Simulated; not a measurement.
# One relaxed cell of RhCl$_{3}$ at several levels

A database entry relaxed whole under r2SCAN at zero pressure (C2/m, No. 12):

```xyz
8
Lattice="3.0036 -5.2020 0.0277 3.0036 5.2020 0.0277 -1.9492 0.0000 5.9109" Properties=species:S:1:pos:R:3 pbc="T T T"
Rh    3.0036   -3.4684    0.0277
Rh    3.0036    3.4684    0.0277
Cl    0.8774    0.0000    1.3246
Cl    3.1807    0.0000    4.6416
Cl    0.0114    1.8286    4.6175
Cl    4.0467    1.8286    1.3487
Cl    4.0467   -1.8286    1.3487
Cl    0.0114   -1.8286    4.6175
```

Its volume is 23.16 Å³ an atom, +6.2 % against the entry's 21.81, which is old or was flagged in a check.

Single points on this cell with plane-wave PAW DFT (r2SCAN 500 eV, hybrids 420 eV; fermi-dirac occupations of width 0.020 eV; no moments): r2SCAN on a 6×6×4 Γ-centred mesh; HSE06 on a 4×4×2 Γ-centred mesh; PBE0 on a 4×4×2 Γ-centred mesh.

**Question.** How do gap, pressure and charges move from level to level?

**Answer.** The runs give:

| level | gap (eV), or kind | pressure (GPa) | Bader charge of Rh (e) | Bader charge of Cl (e) |
| --- | --- | --- | --- | --- |
| r2SCAN | 1.84 | 0.0 | +1.01 | -0.34 |
| HSE06 | 3.12 | -0.7 | +1.03 | -0.34 |
| PBE0 | 3.89 | -0.7 | +1.03 | -0.34 |

Under r2SCAN the gap is 1.84 eV, over mesh and band path. HSE06 moves it by +1.29 eV and PBE0 by +2.05 eV; PBE0 keeps its exact exchange at long range, which widens the gap over HSE06's by 0.77 eV on their common mesh.

Caveats: the relaxation kept the start's symmetry; HSE06 is read on its mesh and at the zone's corners, PBE0 on its mesh alone; hybrid pressures are good to a few tenths of a GPa; no dispersion correction, so weakly bound layers or chains stand too far apart and gaps read wide; pressure is positive in compression.

Time and hardware: 4 timed runs behind this (inputs of 8 atoms) took 69 s to 3.1 min of wall time each, on 2 threads of Arm Neoverse V2. Launch command: `dft run input.yaml --threads 2 --pin off --max-ram 5632MiB --backend cpu --events-out ev --progress --plain --runs-dir out`. The hosts were shared, and the program was a development build.
